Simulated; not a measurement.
# HfPt: response to equal strain of all cell vectors

The task here is to estimate one member of a computed series from the others.

Program: an electronic-structure code. Level of theory: DFT PBE, scalar-relativistic, plane waves, PAW. These are calculated values, not measurements.

3 further runs of the same task are left out: 3 set aside as unsound or not needed.

### The structure to begin with

It takes space group Pm-3m (No. 221, cubic). The conventional cell has a = 3.335 Å, b = 3.335 Å, c = 3.335 Å, α = 90.00°, β = 90.00°, γ = 90.00°. Hf (site symmetry m-3m) has 8 Pt at 2.89 Å as nearest neighbours. Pt (site symmetry m-3m) has 8 Hf at 2.89 Å as nearest neighbours.

Structure file:

```
CELL_PARAMETERS angstrom
3.33465 0.00000 0.00000
0.00000 3.33465 0.00000
0.00000 0.00000 3.33465
ATOMIC_POSITIONS crystal
Hf 0.00000 0.00000 0.00000
Pt 0.50000 0.50000 0.50000
```

It is the result of an earlier relaxation at this level (volume 18.54 Å³/atom; gap on the mesh: none (metal)).

The unstrained cell comes from an earlier run at this level (2 atoms, E(σ→0) -28246.2739 eV, gap none (metal)).

Set-up of the first run:

Input file input.yaml:

```yaml
crystal:
  lattice:
    - [3.2846262145, 0.0, 0.0]
    - [0.0, 3.2846262145, 0.0]
    - [0.0, 0.0, 3.2846262145]
  atoms:
    - { symbol: Hf, position: [0.0, 0.0, 0.0] }
    - { symbol: Pt, position: [0.5, 0.5, 0.5] }
basis:
  ecutwfc: 420
kpoints:
  mp_grid: { grid: [12, 12, 12] }
hamiltonian:
  xc: pbe
scf:
  occupations: { method: gaussian, width: 0.1 }
output:
  forces: true
  stress: true
  eigenvalues: true
```

Among the steps run: The cell strained by -1.5 %; Strain +1.5 %; At -3.0 %; The cell strained by +3.0 %; Strain -4.5 %; At +4.5 %.

One of the session's tables, all rows but one given; the rest of the session is left out.

Lengths are those of the vectors of the cell that was run; stresses in GPa:

```
strain (%)  ΔE (meV/atom)  a (Å)  b (Å)  c (Å)
      -4.5          219.2  3.185  3.185  3.185
      -3.0           92.3  3.235  3.235  3.235
      -1.5           21.9  3.285  3.285  3.285
      +0.0            0.0  3.335  3.335  3.335
      +1.5           19.9  3.385  3.385  3.385
      +3.0              ?      ?      ?      ?
      +4.5          161.4  3.485  3.485  3.485
```

**Question.** Estimate the row for strain (%) = +3.0.

Worked estimate for «ΔE (meV/atom)». A straight line through the neighbours (1.5, 19.9) and (4.5, 161.4) gives 19.9 + (161.4 − 19.9) × (3.0 − 1.5) / (4.5 − 1.5) = 90.7; a parabola fitted to 3 rows on both sides gives 73.7.

**Answer.** ΔE (meV/atom): 75.5; a (Å): 3.435; b (Å): 3.435; c (Å): 3.435. In «ΔE (meV/atom)» the line misses by +15.2 and the parabola by -1.8.

ΔE is over the unstrained cell. Stress in GPa, positive in compression, on the Cartesian axes of the input. 

Wall times with 2 atoms in the input: PBE single point (7 runs), 4.8 to 5.8 s each on one thread (processor not recorded); PBE cell relaxation, 9.7 s on 2 threads of Arm Neoverse V1. Launch command of the longest: `dft run input.yaml --threads 2 --pin off --max-ram 5120MiB --backend cpu --events-out ev --progress --plain --runs-dir out`. This isn't a like-for-like benchmark. Some hosts were shared with other jobs. The program was a development build.
